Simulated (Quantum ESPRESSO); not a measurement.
# SnS (Fm-3m) in Quantum ESPRESSO: further runs

The runs below take SnS through band structure, single point, equation of state, with PBEsol, LDA.

Everything below comes from runs of Quantum ESPRESSO 7.5. Logs are shortened: lines on timing, memory, paths and dates and some standing lists are left out, and cuts for length are marked.

## Step 1: Starting point

Symmetry: Fm-3m, No. 225, cubic system. Conventional cell: a = 5.800 Å, b = 5.800 Å, c = 5.800 Å, α = 90.00°, β = 90.00°, γ = 90.00°. Around Sn (site symmetry m-3m) lie 6 S at 2.90 Å. S (site symmetry m-3m) is surrounded by 6 Sn at 2.90 Å.

Measurements of this composition are mostly on another form, of space group No. 62.

## Step 2: Band structure, PBEsol

Contents of pw.in:

```
&CONTROL
  calculation = 'scf'
  prefix = 'pwscf'
  outdir = './tmp'
  pseudo_dir = './pseudo'
  tprnfor = .true.
  tstress = .true.
  disk_io = 'low'
/
&SYSTEM
  ibrav = 0
  nat = 2
  ntyp = 2
  ecutwfc = 68
  ecutrho = 544
  nbnd = 16
  occupations = 'smearing'
  smearing = 'fd'
  degauss = 0.00367493
/
&ELECTRONS
  conv_thr = 4d-10
  electron_maxstep = 120
  mixing_beta = 0.5
/
ATOMIC_SPECIES
Sn   118.7100 sn_pbesol_v1.4.uspp.F.UPF
S     32.0600 s_pbesol_v1.4.uspp.F.UPF
CELL_PARAMETERS angstrom
   0.0000000000    2.9000000000    2.9000000000
   2.9000000000    0.0000000000    2.9000000000
   2.9000000000    2.9000000000    0.0000000000
ATOMIC_POSITIONS crystal
Sn     0.5000000000    0.5000000000    0.5000000000
S      0.0000000000    0.0000000000    0.0000000000
K_POINTS automatic
8 8 8 0 0 0
```

Contents of bands.in:

```
&CONTROL
  calculation = 'bands'
  prefix = 'pwscf'
  outdir = './tmp'
  pseudo_dir = './pseudo'
  disk_io = 'low'
  verbosity = 'high'
/
&SYSTEM
  ibrav = 0
  nat = 2
  ntyp = 2
  ecutwfc = 68
  ecutrho = 544
  nbnd = 16
  occupations = 'smearing'
  smearing = 'fd'
  degauss = 0.00367493
/
&ELECTRONS
  conv_thr = 1d-08
  electron_maxstep = 120
  mixing_beta = 0.5
  diago_full_acc = .true.
  startingwfc = 'random'
/
ATOMIC_SPECIES
Sn   118.7100 sn_pbesol_v1.4.uspp.F.UPF
S     32.0600 s_pbesol_v1.4.uspp.F.UPF
CELL_PARAMETERS angstrom
   0.0000000000    2.9000000000    2.9000000000
   2.9000000000    0.0000000000    2.9000000000
   2.9000000000    2.9000000000    0.0000000000
ATOMIC_POSITIONS crystal
Sn     0.5000000000    0.5000000000    0.5000000000
S      0.0000000000    0.0000000000    0.0000000000
K_POINTS crystal
60
 0.0000000000  0.0000000000  0.0000000000 1
 0.0625000000  0.0000000000  0.0625000000 1
 0.1250000000  0.0000000000  0.1250000000 1
 0.1875000000  0.0000000000  0.1875000000 1
 0.2500000000  0.0000000000  0.2500000000 1
 0.3125000000  0.0000000000  0.3125000000 1
 0.3750000000  0.0000000000  0.3750000000 1
 0.4375000000  0.0000000000  0.4375000000 1
 0.5000000000  0.0000000000  0.5000000000 1
 0.5000000000  0.0625000000  0.5625000000 1
 0.5000000000  0.1250000000  0.6250000000 1
 0.5000000000  0.1875000000  0.6875000000 1
 0.5000000000  0.2500000000  0.7500000000 1
 0.4375000000  0.3125000000  0.7500000000 1
 0.3750000000  0.3750000000  0.7500000000 1
 0.3375000000  0.3375000000  0.6750000000 1
 0.3000000000  0.3000000000  0.6000000000 1
 0.2625000000  0.2625000000  0.5250000000 1
 0.2250000000  0.2250000000  0.4500000000 1
 0.1875000000  0.1875000000  0.3750000000 1
 0.1500000000  0.1500000000  0.3000000000 1
 0.1125000000  0.1125000000  0.2250000000 1
 0.0750000000  0.0750000000  0.1500000000 1
 0.0375000000  0.0375000000  0.0750000000 1
 0.0000000000  0.0000000000  0.0000000000 1
 0.0625000000  0.0625000000  0.0625000000 1
 0.1250000000  0.1250000000  0.1250000000 1
 0.1875000000  0.1875000000  0.1875000000 1
 0.2500000000  0.2500000000  0.2500000000 1
 0.3125000000  0.3125000000  0.3125000000 1
 0.3750000000  0.3750000000  0.3750000000 1
 0.4375000000  0.4375000000  0.4375000000 1
 0.5000000000  0.5000000000  0.5000000000 1
 0.5250000000  0.4500000000  0.5250000000 1
 0.5500000000  0.4000000000  0.5500000000 1
 0.5750000000  0.3500000000  0.5750000000 1
 0.6000000000  0.3000000000  0.6000000000 1
 0.6250000000  0.2500000000  0.6250000000 1
 0.5833333333  0.2500000000  0.6666666667 1
 0.5416666667  0.2500000000  0.7083333333 1
 0.5000000000  0.2500000000  0.7500000000 1
 0.5000000000  0.2857142857  0.7142857143 1
 0.5000000000  0.3214285714  0.6785714286 1
 0.5000000000  0.3571428571  0.6428571429 1
 0.5000000000  0.3928571429  0.6071428571 1
 0.5000000000  0.4285714286  0.5714285714 1
 0.5000000000  0.4642857143  0.5357142857 1
 0.5000000000  0.5000000000  0.5000000000 1
 0.4821428571  0.4821428571  0.5357142857 1
 0.4642857143  0.4642857143  0.5714285714 1
 0.4464285714  0.4464285714  0.6071428571 1
 0.4285714286  0.4285714286  0.6428571429 1
 0.4107142857  0.4107142857  0.6785714286 1
 0.3928571429  0.3928571429  0.7142857143 1
 0.3750000000  0.3750000000  0.7500000000 1
 0.6250000000  0.2500000000  0.6250000000 1
 0.5937500000  0.1875000000  0.5937500000 1
 0.5625000000  0.1250000000  0.5625000000 1
 0.5312500000  0.0625000000  0.5312500000 1
 0.5000000000  0.0000000000  0.5000000000 1
```

Potentials or basis: GBRV 1.5 PBEsol.

On the command line:

```sh
OMP_NUM_THREADS=1 mpirun -n 2 pw.x -nk 2 -in pw.in > pw.out
OMP_NUM_THREADS=1 mpirun -n 2 pw.x -nk 2 -in bands.in > bands.out
```

pw.out:

```text
This program is part of the open-source Quantum ESPRESSO suite
     for quantum simulation of materials; please cite
[... 13 lines left out ...]
     --------------------
     sticks:   dense  smooth     PW     G-vecs:    dense   smooth      PW
     Sum        2245    1135    337                70481    25101    4015

     Using Slab Decomposition

     bravais-lattice index     =            0
     lattice parameter (alat)  =       7.7502  a.u.
     unit-cell volume          =     329.1703 (a.u.)^3
     number of atoms/cell      =            2
     number of atomic types    =            2
     number of electrons       =        20.00
     number of Kohn-Sham states=           16
     kinetic-energy cutoff     =      68.0000  Ry
     charge density cutoff     =     544.0000  Ry
     scf convergence threshold =      4.0E-10
     mixing beta               =       0.5000
     number of iterations used =            8  plain     mixing
     Exchange-correlation= SLA  PW   PSX  PSC
                           (   1   4  10   8   0   0   0)

     celldm(1)=   7.750181  celldm(2)=   0.000000  celldm(3)=   0.000000
     celldm(4)=   0.000000  celldm(5)=   0.000000  celldm(6)=   0.000000

     crystal axes: (cart. coord. in units of alat)
               a(1) = (   0.000000   0.707107   0.707107 )
               a(2) = (   0.707107   0.000000   0.707107 )
               a(3) = (   0.707107   0.707107   0.000000 )

     reciprocal axes: (cart. coord. in units 2 pi/alat)
               b(1) = ( -0.707107  0.707107  0.707107 )
               b(2) = (  0.707107 -0.707107  0.707107 )
               b(3) = (  0.707107  0.707107 -0.707107 )

     PseudoPot. # 1 for Sn read from file:
     sn_pbesol_v1.4.uspp.F.UPF
     Pseudo is Ultrasoft + core correction, Zval = 14.0
     Generated by new atomic code, or converted to UPF format
     Using radial grid of  891 points,  6 beta functions with:
                l(1) =   0
                l(2) =   0
                l(3) =   1
                l(4) =   1
                l(5) =   2
                l(6) =   2
     Q(r) pseudized with  8 coefficients,  rinner =    1.350   1.350   1.350
                                                       1.350   1.350

     PseudoPot. # 2 for S  read from file:
     s_pbesol_v1.4.uspp.F.UPF
     Pseudo is Ultrasoft + core correction, Zval =  6.0
     Generated by new atomic code, or converted to UPF format
     Using radial grid of  907 points,  6 beta functions with:
                l(1) =   0
                l(2) =   0
                l(3) =   1
                l(4) =   1
                l(5) =   2
                l(6) =   2
     Q(r) pseudized with  8 coefficients,  rinner =    1.300   1.300   1.300
                                                       1.300   1.300

     atomic species   valence    mass     pseudopotential
     Sn               14.00   118.71000     Sn( 1.00)
     S                 6.00    32.06000     S ( 1.00)

     48 Sym. Ops., with inversion, found

   Cartesian axes

     site n.     atom                  positions (alat units)
         1        Sn     tau(   1) = (   0.7071068   0.7071068   0.7071068  )
         2        S      tau(   2) = (   0.0000000   0.0000000   0.0000000  )

     number of k points=    29  Fermi-Dirac smearing, width (Ry)=  0.0037
                       cart. coord. in units 2pi/alat
        k(    1) = (   0.0000000   0.0000000   0.0000000), wk =   0.0039062
        k(    2) = (   0.0883883   0.0883883  -0.0883883), wk =   0.0312500
        k(    3) = (   0.1767767   0.1767767  -0.1767767), wk =   0.0312500
        k(    4) = (   0.2651650   0.2651650  -0.2651650), wk =   0.0312500
        k(    5) = (  -0.3535534  -0.3535534   0.3535534), wk =   0.0156250
        k(    6) = (   0.1767767   0.0000000   0.0000000), wk =   0.0234375
[... 21 lines left out ...]
        k(   28) = (  -0.7071068   0.1767767  -0.0000000), wk =   0.0468750
        k(   29) = (  -0.7071068   0.3535534   0.0000000), wk =   0.0234375

     Dense  grid:    70481 G-vectors     FFT dimensions: (  60,  60,  60)

     Smooth grid:    25101 G-vectors     FFT dimensions: (  45,  45,  45)

     Initial potential from superposition of free atoms

     starting charge      18.9999, renormalised to      20.0000
     Starting wfcs are   13 randomized atomic wfcs +    3 random wfcs

     Self-consistent Calculation

     iteration #  1     ecut=    68.00 Ry     beta= 0.50
     Davidson diagonalization with overlap
     ethr =  1.00E-02,  avg # of iterations =  9.2

     total energy              =    -182.83437347 Ry
     estimated scf accuracy    <       0.63872121 Ry

     iteration #  2     ecut=    68.00 Ry     beta= 0.50
     Davidson diagonalization with overlap
     ethr =  3.19E-03,  avg # of iterations =  2.1
[... 50 lines left out ...]
     total energy              =    -182.99572286 Ry
     estimated scf accuracy    <          8.6E-09 Ry

     iteration # 10     ecut=    68.00 Ry     beta= 0.50
     Davidson diagonalization with overlap
     ethr =  4.30E-11,  avg # of iterations =  2.2

     End of self-consistent calculation

          k = 0.0000 0.0000 0.0000 (  3119 PWs)   bands (ev):

   -13.0144 -13.0144 -13.0144 -13.0080 -13.0080  -5.4644   3.6887   5.9612
     5.9612   5.9612  13.3275  13.3275  13.3275  14.4000  14.4000  14.4000

          k = 0.0884 0.0884-0.0884 (  3113 PWs)   bands (ev):

   -13.0139 -13.0132 -13.0132 -13.0080 -13.0080  -5.3370   2.9705   5.9789
     5.9789   6.5545  12.2251  12.4410  12.4410  14.5642  14.8130  14.8130

          k = 0.1768 0.1768-0.1768 (  3113 PWs)   bands (ev):
[... 6 lines left out ...]
   -13.0191 -13.0191 -13.0116 -12.9957 -12.9957  -4.5549   0.6777   6.1278
     6.1278   8.0998   9.7098  10.2730  10.2730  15.7852  17.2419  17.2419

          k =-0.3536-0.3536 0.3536 (  3142 PWs)   bands (ev):

   -13.0207 -13.0207 -13.0112 -12.9928 -12.9928  -4.3337   0.2346   6.1766
     6.1766   8.4655   9.1817   9.9383   9.9383  16.7225  18.5433  18.9677

          k = 0.1768 0.0000 0.0000 (  3123 PWs)   bands (ev):

   -13.0160 -13.0120 -13.0106 -13.0106 -13.0063  -5.2942   2.9160   5.7229
     5.7229   7.0433  11.1276  12.9936  12.9936  13.5215  15.6496  15.6497

          k = 0.2652 0.0884-0.0884 (  3109 PWs)   bands (ev):

   -13.0174 -13.0153 -13.0102 -13.0058 -13.0014  -5.0184   2.0853   5.5742
     5.6743   7.5637  10.0929  12.1497  12.3554  13.7407  16.3258  16.5076

          k = 0.3536 0.1768-0.1768 (  3115 PWs)   bands (ev):
[... 11 lines left out ...]
   -13.0215 -13.0175 -13.0096 -12.9959 -12.9953  -4.3656   0.5680   5.1291
     6.1155   8.2476   9.1295  10.1801  11.6628  16.0986  17.1031  18.3850

          k =-0.0884-0.2652 0.2652 (  3105 PWs)   bands (ev):

   -13.0171 -13.0153 -13.0115 -13.0033 -12.9978  -4.7501   1.3395   5.1225
     6.2892   8.1766   9.5855  10.4198  12.0723  15.3475  15.6836  17.6794

          k = 0.0000-0.1768 0.1768 (  3088 PWs)   bands (ev):

   -13.0136 -13.0132 -13.0116 -13.0102 -13.0031  -5.1349   2.2941   5.4508
     6.2171   7.3555  10.9026  11.2846  12.4669  14.8666  14.9840  16.1448

          k = 0.3536 0.0000 0.0000 (  3122 PWs)   bands (ev):

   -13.0243 -13.0197 -13.0022 -13.0012 -13.0012  -4.8292   2.0795   5.1983
     5.1983   6.7427  10.6219  12.4010  13.1211  13.1211  17.4084  17.9635

          k = 0.4419 0.0884-0.0884 (  3109 PWs)   bands (ev):

   -13.0306 -13.0192 -13.0042 -12.9970 -12.9938  -4.4910   1.5904   4.8602
     5.0554   6.0184  11.3133  12.1175  12.7560  13.4756  18.3160  18.7466

          k =-0.1768-0.5303 0.5303 (  3122 PWs)   bands (ev):

   -13.0323 -13.0137 -13.0076 -12.9966 -12.9911  -4.1783   1.0340   4.1901
     5.1918   6.2981  11.0822  11.8825  12.6262  14.2017  18.8426  19.1197

          k =-0.0884-0.4419 0.4419 (  3127 PWs)   bands (ev):

   -13.0288 -13.0107 -13.0061 -13.0001 -12.9944  -4.1320   0.8296   3.8746
     5.5767   6.9877  10.4947  11.0384  12.7731  15.7741  17.5055  17.5279

          k = 0.0000-0.3536 0.3536 (  3114 PWs)   bands (ev):

   -13.0224 -13.0130 -13.0072 -13.0004 -12.9985  -4.3961   1.0043   4.2033
     6.0582   7.9171   9.6792  10.4435  12.4953  16.2610  16.6492  18.0086

          k = 0.5303-0.0000 0.0000 (  3102 PWs)   bands (ev):

   -13.0404 -13.0234 -12.9981 -12.9915 -12.9915  -4.2631   1.8973   4.3998
     4.7325   4.7325  11.6820  12.7921  13.6502  13.6502  18.2205  20.2285

          k =-0.0884-0.6187 0.6187 (  3125 PWs)   bands (ev):

   -13.0431 -13.0218 -12.9992 -12.9904 -12.9890  -4.0482   1.8676   3.2698
     4.7215   5.1287  11.7138  13.2828  13.3202  13.8962  19.2978  19.9020

          k = 0.0000-0.5303 0.5303 (  3108 PWs)   bands (ev):

   -13.0378 -13.0145 -13.0035 -12.9946 -12.9911  -3.9922   1.4134   3.0728
     5.0276   5.9397  11.5861  12.2212  13.4442  14.0885  18.5052  18.9961

          k =-0.7071 0.0000 0.0000 (  3138 PWs)   bands (ev):

   -13.0481 -13.0250 -12.9964 -12.9875 -12.9875  -3.9884   2.6436   2.6511
     4.5537   4.5537  11.4389  13.9711  13.9711  14.0354  18.7159  20.5228

          k = 0.3536 0.1768 0.0000 (  3115 PWs)   bands (ev):

   -13.0219 -13.0155 -13.0097 -13.0015 -12.9971  -4.7063   1.5675   4.8700
     5.7675   7.3447  10.1448  11.5379  12.2755  14.2091  17.2975  18.0110

          k =-0.2652-0.4419 0.6187 (  3112 PWs)   bands (ev):

   -13.0258 -13.0127 -13.0102 -12.9985 -12.9942  -4.3333   0.9788   4.4988
     5.3714   7.4331   9.9408  11.3940  12.3339  14.9586  17.9036  18.4890

          k =-0.1768-0.3536 0.5303 (  3128 PWs)   bands (ev):
[... 6 lines left out ...]
   -13.0356 -13.0184 -13.0039 -12.9935 -12.9916  -4.2035   1.4718   4.2035
     4.3692   6.1646  11.5841  12.0786  12.8367  14.2693  18.9776  19.1514

          k =-0.0884-0.4419 0.6187 (  3121 PWs)   bands (ev):

   -13.0350 -13.0125 -13.0058 -12.9986 -12.9894  -4.0189   1.3061   3.5224
     4.2425   6.9064  10.7117  12.4184  13.0985  14.9189  17.3059  19.9734

          k = 0.0000-0.3536 0.5303 (  3122 PWs)   bands (ev):

   -13.0306 -13.0097 -13.0061 -13.0023 -12.9919  -4.0786   1.0940   3.6523
     4.6417   7.4833   9.9782  12.1905  12.8055  16.1141  16.1804  19.1806

          k =-0.7071 0.1768-0.0000 (  3128 PWs)   bands (ev):

   -13.0424 -13.0196 -13.0003 -12.9931 -12.9875  -3.9703   1.9667   2.8595
     4.1796   5.8924  11.9564  12.1848  13.7110  14.4859  18.6480  19.5303

          k =-0.7071 0.3536 0.0000 (  3112 PWs)   bands (ev):

   -13.0352 -13.0065 -13.0065 -13.0056 -12.9875  -3.9515   1.5513   3.4476
     3.4476   7.4852  10.2451  12.9192  12.9192  16.1354  16.1354  19.9191

     the Fermi energy is     8.7535 ev

!    total energy              =    -182.99572286 Ry
     estimated scf accuracy    <          2.1E-10 Ry
     smearing contrib. (-TS)   =      -0.00000312 Ry
     internal energy E=F+TS    =    -182.99571974 Ry

     The total energy is F=E-TS. E is the sum of the following terms:
     one-electron contribution =     -61.69545085 Ry
     hartree contribution      =      43.30410236 Ry
     xc contribution           =     -50.85288270 Ry
     ewald contribution        =    -113.75148855 Ry

     convergence has been achieved in  10 iterations

     Forces acting on atoms (cartesian axes, Ry/au):

     atom    1 type  1   force =     0.00000000    0.00000000    0.00000000
     atom    2 type  2   force =    -0.00000000    0.00000000    0.00000000

     Total force =     0.000000     Total SCF correction =     0.000000

     Computing stress (Cartesian axis) and pressure

          total   stress  (Ry/bohr**3)                   (kbar)     P=      -19.48
  -0.00013239   0.00000000   0.00000000          -19.48        0.00        0.00
   0.00000000  -0.00013239   0.00000000            0.00      -19.48        0.00
   0.00000000   0.00000000  -0.00013239            0.00        0.00      -19.48

=------------------------------------------------------------------------------=
   JOB DONE.
=------------------------------------------------------------------------------=
```

Run time: 80 s. Hardware: 2 MPI ranks of Arm Neoverse V1, shared host; peak memory 0.38 GiB.

Results:

```
Free energy             : -2489.7836 eV
Pressure                : -1.9 GPa
Band gap along the path : 0.06 eV, direct
```

Levels at the corners of the path, in eV from the valence-band top:
```
point  band 8  band 9  band 10  band 11  band 12  band 13
    Γ   -2.69   -2.69    -2.69     4.68     4.68     4.68
    X   -6.00   -4.10    -4.10     2.79     5.32     5.32
    W   -5.20   -5.20    -1.16     1.60     4.27     4.27
    K   -5.58   -3.62    -2.71     2.94     3.57     4.79
    Γ   -2.69   -2.69    -2.69     4.68     4.68     4.68
    L   -2.47   -2.47    -0.18     0.53     1.29     1.29
    U   -5.58   -3.62    -2.71     2.94     3.57     4.79
    W   -5.20   -5.20    -1.16     1.60     4.27     4.27
    L   -2.47   -2.47    -0.18     0.53     1.29     1.29
    K   -5.58   -3.62    -2.71     2.94     3.57     4.79
    U   -5.58   -3.62    -2.71     2.94     3.57     4.79
    X   -6.00   -4.10    -4.10     2.79     5.32     5.32
```

Caveat: spin-orbit coupling is left out, which moves the levels of the heavy elements.

(Continued in part 2 of 2.)
